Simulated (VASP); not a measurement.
# ZrH (Pmmm) in VASP: further runs, part 2 of 2

VASP 6.6.1.

**3. Relaxation of cell and atoms, PBE**

This run uses another cell than the first one, of 13.14 Å³/atom, 0.945 times its volume.

Input file INCAR:

```
SYSTEM = ZrH
  PREC = Normal
  ENCUT = 520
  EDIFF = 1E-4
  ISMEAR = 0
  SIGMA = 0.15
  LREAL = .False.
  LASPH = .True.
  NELM = 60
  ALGO = Fast
  ISIF = 3
  LWAVE = .False.
  LCHARG = .False.
  GGA = PE
  IBRION = 2
  NSW = 24
  EDIFFG = -0.08
```

Input file KPOINTS:

```
Automatic mesh
0
Gamma
  7 7 7
  0 0 0
```

Input file POSCAR:

```
ZrH
1.0
    0.0000000000      2.3594639400      2.3594639400
    2.3594639400      0.0000000000      2.3594639400
    2.3594639400      2.3594639400      0.0000000000
Zr H
1 1
Direct
    0.0000000000      0.0000000000      0.0000000000
    0.7500000000      0.7500000000      0.7500000000
```

Potentials or basis: VASP PAW PBE potentials, release 64 (Zr_sv, H).

Launch:

```console
cat potpaw_PBE.64/Zr_sv/POTCAR potpaw_PBE.64/H/POTCAR > POTCAR
mpirun -np 1 vasp_std > vasp.out
```

OUTCAR:

```text
SYSTEM = ZrH
   PREC = Normal
   ENCUT = 520
   EDIFF = 1E-4
   ISMEAR = 0
   LREAL = .False.
   LASPH = .True.
   NELM = 60
   ISIF = 3
   GGA = PE
   IBRION = 2
   NSW = 24
   EDIFFG = -0.08

 ion  position               nearest neighbor table
   1  0.000  0.000  0.000-   2 2.04   2 2.04   2 2.04   2 2.04
   2  0.750  0.750  0.750-   1 2.04   1 2.04   1 2.04   1 2.04

  LATTYP: Found a face centered cubic cell.
 ALAT       =     4.7189278800

  Lattice vectors:

 A1 = (   0.0000000000,   2.3594639400,   2.3594639400)
 A2 = (   2.3594639400,   0.0000000000,   2.3594639400)
 A3 = (   2.3594639400,   2.3594639400,   0.0000000000)

Analysis of symmetry for initial positions (statically):
=====================================================================
 Subroutine PRICEL returns:
 Original cell was already a primitive cell.

 Routine SETGRP: Setting up the symmetry group for a
 face centered cubic supercell.

 Subroutine GETGRP returns: Found 24 space group operations
 (whereof 24 operations were pure point group operations)
 out of a pool of 48 trial point group operations.

The static configuration has the point symmetry T_d .

Analysis of symmetry for dynamics (positions and initial velocities):
=====================================================================
 Subroutine PRICEL returns:
 Original cell was already a primitive cell.

 Routine SETGRP: Setting up the symmetry group for a
 face centered cubic supercell.

 Subroutine GETGRP returns: Found 24 space group operations
 (whereof 24 operations were pure point group operations)
 out of a pool of 48 trial point group operations.

The dynamic configuration has the point symmetry T_d .

 Subroutine INISYM returns: Found 24 space group operations
 (whereof 24 operations are pure point group operations),
 and found     1 'primitive' translations

[... 100 lines left out ...]
   NELECT =      13.0000    total number of electrons
   NUPDOWN=      -1.0000    fix difference up-down
   EMIN   =  10.00;   EMAX   =-10.00  energy-range for DOS
   EFERMI =   0.00;   METHOD = LEGACY
   ISMEAR =     0;   SIGMA  =   0.15  broadening in eV -4-tet -1-fermi 0-gaus
   EFERMI_NEDOS =   21; number of points for ismear=-14 and -15
   IALGO  =     68    algorithm
   IMIX   =      4    mixing-type and parameters
     AMIX     =   0.40;   BMIX     =  1.00
     AMIX_MAG =   1.60;   BMIX_MAG =  1.00
  volume/ion in A,a.u.               =      13.14        88.64
  Fermi-wavevector in a.u.,A,eV,Ry     =   1.294889  2.446986 22.813406  1.676738
  Thomas-Fermi vector in A             =   2.426444
   LORBIT       =      0    0 simple, 1 ext, 2 COOP (PROOUT), +10 PAW based schemes
   GGA     = PE    functional components
   LHFCALC =     F    Hartree Fock is set to
   AEXX    =    0.0000 exact exchange contribution
   IVDW    =     0    specifies the selected vdW correction
   LEPSILON=     F    determine dielectric tensor
   LRPA    =     F    only Hartree local field effects (RPA)
 conjugate gradient relaxation of ions
 non-spin polarized calculation
 RMM-DIIS sequential band-by-band and
 Gauss-broadening in eV      SIGMA  =   0.15
  energy-cutoff  :      520.00
  volume of cell :       26.27
 maximum number of plane-waves:       725
   NGX = 13   NGY = 13   NGZ = 13

--------------------------------------- Ionic step        1  -------------------------------------------

 number of electron      12.9999996 magnetization

 Free energy of the ion-electron system (eV)
  ---------------------------------------------------
  ext. energy  EPLUGINS =         0.00000000
  ---------------------------------------------------
  free energy    TOTEN  =       -12.56623552 eV

  energy without entropy =      -12.54443752  energy(sigma->0) =      -12.55533652

------------------------ aborting loop because EDIFF is reached ----------------------------------------

  FORCE on cell =-STRESS in cart. coord.  units (eV):
  Direction    XX          YY          ZZ          XY          YZ          ZX
  --------------------------------------------------------------------------------------
  -------------------------------------------------------------------------------------
  Total        0.4660855      0.4660855      0.4660855      0.0000000      0.0000000      0.0000000
  in kB       28.4253693     28.4253693     28.4253693      0.0000000      0.0000000      0.0000000
  external PRESSURE =      28.4253693 kB  Pullay stress =       0.0000000 kB
[... 59 lines left out ...]
--------------------------------------- Ionic step        3  -------------------------------------------

 number of electron      12.9999998 magnetization

 Free energy of the ion-electron system (eV)
  ---------------------------------------------------
  ext. energy  EPLUGINS =         0.00000000
  ---------------------------------------------------
  free energy    TOTEN  =       -12.57259591 eV

  energy without entropy =      -12.55090273  energy(sigma->0) =      -12.56174932

 E-fermi :   7.7584     XC(G=0): -10.8873

 val. band max:        7.7444490403   @ k =   0.4286   0.2857   0.0000
 cond. band min:       7.7924473841   @ k =   0.4286   0.2857   0.1429
 fundamental gap:      0.0479983439
 Fermi energy:         7.7584076619

 k-point     1 :       0.0000    0.0000    0.0000
  band No.  band energies     occupation
      1     -41.1563      2.00000
      2     -18.8467      2.00000
      3     -18.8467      2.00000
      4     -18.8467      2.00000
      5      -0.1138      2.00000
      6       8.3171      0.00000
      7       8.3171      0.00000
      8       8.3171      0.00000
      9      10.6425      0.00000
     10      11.6007      0.00000
[... 274 lines left out ...]
  FREE ENERGIE OF THE ION-ELECTRON SYSTEM (eV)
  ---------------------------------------------------
  free  energy   TOTEN  =       -12.5725959112 eV

  energy  without entropy=      -12.5509027331  energy(sigma->0) =      -12.56174932

 reached required accuracy - stopping structural energy minimisation
```

It took 9.7 s on 1 thread of Intel Xeon Platinum 8375C at 2.90GHz (Ice Lake), shared host; peak memory 0.12 GiB.

Results:

* Free energy: -12.5726 eV
* Relaxed volume: 13.45 Å³/atom
* Relaxed cell: a = 3.364 Å, b = 3.364 Å, c = 3.364 Å, α = 60.00°, β = 60.00°, γ = 60.00°
* Space group after relaxing (to 0.05 Å): F-43m (No. 216)
* Energy gained by relaxing: 3.2 meV/atom
* Ionic steps: 3
* Pressure after relaxing: 0.3 GPa
* Band gap on the k mesh: none (metal or under the smearing width)

The path:
| step | energy change (eV) | largest force (eV/Å) | pressure (GPa) | volume (Å³) |
| --- | --- | --- | --- | --- |
| 1 | 0.0000 | 0.0000 | 2.84 | 26.27 |
| 2 | -0.0053 | 0.0000 | -2.37 | 27.17 |
| 3 | -0.0064 | 0.0000 | 0.31 | 26.91 |

Final structure:
```
Zr H
1.0
     0.00000    2.37842    2.37842
     2.37842    0.00000    2.37842
     2.37842    2.37842    0.00000
Zr H
1 1
Direct
  0.00000 0.00000 0.00000
  0.75000 0.75000 0.75000
```

Levels at points of the mesh, in eV from the Fermi level:
| k point | band 4 | band 5 | band 6 | band 7 | band 8 | band 9 |
| --- | --- | --- | --- | --- | --- | --- |
| (0.00, 0.00, 0.00) | -26.61 | -7.87 | 0.56 | 0.56 | 0.56 | 2.88 |

Caveat: the relaxation stopped at a loose force limit of 0.08 eV/Å, so its end isn't a converged minimum.

**4. Relaxation of cell and atoms, PBE**

INCAR is that of step 3.

Input file KPOINTS:

```
Automatic mesh
0
Gamma
  6 6 5
  0 0 0
```

Input file POSCAR:

```
ZrH
1.0
    3.2100000000      0.0000000000      0.0000000000
    0.0000000000      3.2100000000      0.0000000000
    0.0000000000      0.0000000000      4.5400000000
Zr H
2 2
Direct
    0.5000000000      0.0000000000      0.7500000000
    0.0000000000      0.5000000000      0.2500000000
    0.5000000000      0.5000000000      0.0000000000
    0.0000000000      0.0000000000      0.0000000000
```

Launch:

```console
cat potpaw_PBE.64/Zr_sv/POTCAR potpaw_PBE.64/H/POTCAR > POTCAR
mpirun -np 1 vasp_std > vasp.out
```

It took 79 s on 1 thread of Intel Xeon Platinum 8375C at 2.90GHz (Ice Lake), shared host; peak memory 0.14 GiB.

It converged, with:

```yaml
Free_energy: -25.2119 eV
Relaxed_volume: 13.18 Å³/atom
Relaxed_cell: a = 3.254 Å, b = 3.254 Å, c = 4.979 Å, α = 90.00°, β = 90.00°, γ = 90.00°
Space_group_after_relaxing_to_0.05_Å: P4/nmm (No. 129)
Energy_gained_by_relaxing: 140.8 meV/atom
Ionic_steps: 10
Pressure_after_relaxing: 0.2 GPa
Band_gap_on_the_k_mesh: none (metal or under the smearing width)
```

Stress tensor (GPa, compression positive):
```
0.18 0.00 0.00
0.00 0.18 0.00
0.00 0.00 0.29
```

Step by step:
| step | energy change (eV) | largest force (eV/Å) | pressure (GPa) | volume (Å³) |
| --- | --- | --- | --- | --- |
| 1 | 0.0000 | 1.8312 | 20.23 | 46.78 |
| 2 | -0.4105 | 0.1011 | -7.57 | 57.51 |
| 3 | -0.5061 | 0.3532 | -1.03 | 53.86 |
| 4 | -0.5291 | 0.1655 | -0.53 | 53.44 |
| 5 | -0.5349 | 0.5969 | 1.75 | 52.14 |
| 6 | -0.5465 | 0.2037 | 0.61 | 52.78 |
| 7 | -0.5601 | 0.1478 | -0.12 | 52.96 |
| 8 | -0.5617 | 0.1322 | -0.46 | 53.03 |
| 9 | -0.5618 | 0.1378 | -0.38 | 53.02 |
| 10 | -0.5631 | 0.0005 | 0.22 | 52.70 |

Final structure:
```yaml
crystal:
  lattice:
    - [3.25363, 0.00000, 0.00000]
    - [0.00000, 3.25363, 0.00000]
    - [0.00000, 0.00000, 4.97866]
  atoms:
    - { symbol: Zr, position: [0.50000, 0.00000, 0.72881] }
    - { symbol: Zr, position: [0.00000, 0.50000, 0.27119] }
    - { symbol: H, position: [0.50000, 0.50000, 0.00000] }
    - { symbol: H, position: [0.00000, 0.00000, 0.00000] }
```

Levels at points of the mesh, in eV from the Fermi level:
```tsv
k point	band 9	band 10	band 11	band 12	band 13	band 14	band 15	band 16	band 17
(0.00, 0.00, 0.00)	-8.12	-4.16	-2.68	-0.72	0.34	0.93	0.93	2.81	3.34
(0.50, 0.00, 0.00)	-5.63	-5.63	-1.19	-1.19	-0.04	-0.04	1.95	1.95	2.89
(0.50, 0.50, 0.00)	-5.33	-5.33	-2.64	-2.64	0.77	0.77	4.14	4.20	4.39
```

Caveat: the relaxation stopped at a loose force limit of 0.08 eV/Å, so its end isn't a converged minimum.

**5. Single point, PBE**

Input file INCAR:

```
PREC     = Accurate       # precision mode
ENCUT    = 520            # plane-wave cutoff, eV
EDIFF    = 1E-5           # SCF threshold, eV
ISMEAR   = 0              # smearing method
SIGMA    = 0.05           # smearing width, eV
LREAL    = False          # projectors in reciprocal space
LASPH    = True           # aspherical terms in the spheres
NELM     = 60             # most SCF steps
ALGO     = Fast           # electronic algorithm
ISIF     = 2              # what is computed and relaxed
LWAVE    = False          # write WAVECAR
LCHARG   = False          # write CHGCAR
GGA      = PE             # functional
```

Input file KPOINTS:

```
regular mesh
0
Gamma
  6 6 4
```

Input file POSCAR:

```
ZrH
1.0
    3.2427916500      0.0000000000      0.0000000000
    0.0000000000      3.2427916500      0.0000000000
    0.0000000000      0.0000000000      4.9479999500
Zr H
2 2
Direct
    0.0000000000      0.5000000000      0.0000000000
    0.5000000000      0.0000000000      0.5000000000
    0.0000000000      0.0000000000      0.7500000000
    0.0000000000      0.0000000000      0.2500000000
```

Potentials or basis: VASP PAW PBE potentials, release 64 (Zr_sv, H).

Launch:

```console
cat potpaw_PBE.64/Zr_sv/POTCAR potpaw_PBE.64/H/POTCAR > POTCAR
mpirun -np 1 vasp_std > vasp.out
```

OUTCAR:

```text
PREC = Accurate
   ENCUT = 520
   EDIFF = 1E-5
   ISMEAR = 0
   LREAL = False
   LASPH = True
   NELM = 60
   ISIF = 2
   GGA = PE

 ion  position               nearest neighbor table
   1  0.000  0.500  0.000-   3 2.04   4 2.04   3 2.04   4 2.04   2 3.37   2 3.37   2 3.37   2 3.37
                             2 3.37   2 3.37   2 3.37   2 3.37
   2  0.500  0.000  0.500-   3 2.04   4 2.04   3 2.04   4 2.04   1 3.37   1 3.37   1 3.37   1 3.37
                             1 3.37   1 3.37   1 3.37   1 3.37
   3  0.000  0.000  0.750-   1 2.04   2 2.04   1 2.04   2 2.04
[... 688 lines left out ...]
  -------------------------------------------------------------------------------------
  Total        0.2022917      0.2022917      0.6183972     -0.0000000      0.0000000      0.0000000
  in kB        6.2290369      6.2290369     19.0419017     -0.0000000      0.0000000      0.0000000
  external PRESSURE =      10.4999918 kB  Pullay stress =       0.0000000 kB

 VOLUME and BASIS-vectors are now :
 -----------------------------------------------------------------------------
  energy-cutoff  :      520.00
  volume of cell :       52.03
      direct lattice vectors                 reciprocal lattice vectors
     3.242791650  0.000000000  0.000000000     0.308376272  0.000000000  0.000000000
     0.000000000  3.242791650  0.000000000     0.000000000  0.308376272  0.000000000
     0.000000000  0.000000000  4.947999950     0.000000000  0.000000000  0.202101861

 POSITION                                       TOTAL-FORCE (eV/Angst)
 -----------------------------------------------------------------------------------
      0.00000      1.62140      0.00000         0.000000      0.000000      0.000000
      1.62140      0.00000      2.47400         0.000000      0.000000      0.000000
      0.00000      0.00000      3.71100         0.000000      0.000000     -0.000000
      0.00000      0.00000      1.23700         0.000000      0.000000      0.000000
 -----------------------------------------------------------------------------------
    total drift:                                0.000000      0.000000     -0.000000

  FREE ENERGIE OF THE ION-ELECTRON SYSTEM (eV)
  ---------------------------------------------------
  free  energy   TOTEN  =       -25.5249339540 eV

  energy  without entropy=      -25.5224416752  energy(sigma->0) =      -25.52368781
```

Run time: 20 s. Hardware: 1 thread of Intel Xeon Platinum 8375C at 2.90GHz (Ice Lake), shared host; peak memory 0.16 GiB.

Results:

- Free energy: -25.5249 eV
- Pressure: 1.0 GPa
- Band gap on the k mesh: none (metal or under the smearing width)

Levels at points of the mesh, in eV from the Fermi level:
```csv
k point,band 11,band 12,band 13,band 14,band 15,band 16
"(0.00, 0.00, 0.00)",-2.95,-2.86,0.10,0.72,0.72,2.33
"(0.50, 0.00, 0.00)",-1.91,-0.71,-0.52,-0.21,1.72,1.96
"(0.50, 0.50, 0.00)",-2.86,-2.86,-1.84,2.86,4.05,4.37
"(0.00, 0.00, 0.50)",-1.70,-1.70,0.08,0.08,1.83,1.83
"(0.50, 0.00, 0.50)",-2.73,-0.09,0.31,0.57,0.63,1.12
"(0.50, 0.50, 0.50)",-1.91,-1.91,-0.30,-0.30,1.65,1.65
```

**6. The runs side by side**

```tsv
task	cell	k mesh	smearing	gap on the mesh (eV)	pressure (GPa)	relaxed volume (Å³/atom)
relaxation of cell and atoms	relaxed	8 × 7 × 6	gaussian 0.15 eV	none	0.4	16.89
relaxation of cell and atoms	relaxed	7 × 7 × 7	gaussian 0.15 eV	none	0.3	13.45
relaxation of cell and atoms	relaxed	6 × 6 × 5	gaussian 0.15 eV	none	0.2	13.18
single point	P4_2/mmc, 13.01 Å³/atom	6 × 6 × 4	gaussian 0.05 eV	none	1.0	-
```

Alike in all rows: level PBE; potentials or basis VASP PAW PBE potentials, release 64 (Zr_sv, H); no spin polarisation; cutoff (eV) 520.

Caveats: the relaxation stopped at a loose force limit of 0.08 eV/Å, so its end isn't a converged minimum (some runs); the volume moved by over 15 % at a fixed basis, so the end points are rough (some runs).

Absolute energies hang on the potentials; compare differences alone.
